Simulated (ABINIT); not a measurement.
## PbSe (Clausthalite) in ABINIT: the effect of target pressure

Crystal: PbSe (Clausthalite).

```
CELL_PARAMETERS angstrom
0.00000 3.06065 3.06065
3.06065 0.00000 3.06065
3.06065 3.06065 0.00000
ATOMIC_POSITIONS crystal
Pb 0.00000 0.00000 0.00000
Se 0.50000 0.50000 0.50000
```

Alike in all runs:

| Quantity | Value |
| --- | --- |
| Program | ABINIT 10.8.3 (patched build) |
| Task | relaxation of cell and atoms |
| Functional | PBE |
| Potentials or basis | JTH PAW PBE v2.0 |
| Cutoff | 599 eV |
| k mesh | 8 × 8 × 8 |
| Occupations | fermi-dirac, width 0.05 eV |
| Spin | no spin polarisation |

Each run relaxes the cell or the atoms first.

**Question.** One run gave: relaxed volume 27.51 Å³/atom; gap on the mesh 0.14 eV. Which target pressure did it use?
A. 5 GPa
B. 20 GPa
C. 30 GPa
D. 10 GPa
E. 0 GPa

**Answer.** A.

```csv
target pressure,relaxed volume (Å³/atom),gap on the mesh (eV)
0 GPa,30.05,0.43
5 GPa,27.51,0.14
10 GPa,25.75,0.13
20 GPa,23.41,0.61
30 GPa,21.81,0.86
```

Caveats: spin-orbit coupling is left out, which as a rule narrows the gap of such compounds by several tenths of an eV; the volume moved by over 15 % (some runs).

A k mesh can miss the band edges.

Time and hardware: 5 timed runs behind this (PBE cell relaxation; inputs of 2 atoms) needed 2 to 3.6 min of wall time each (median 2.5 min), on one thread of Arm Neoverse V2. Launch command: `abinit run.abi > log 2>&1`. The hosts were shared with other jobs, which can slow a run.
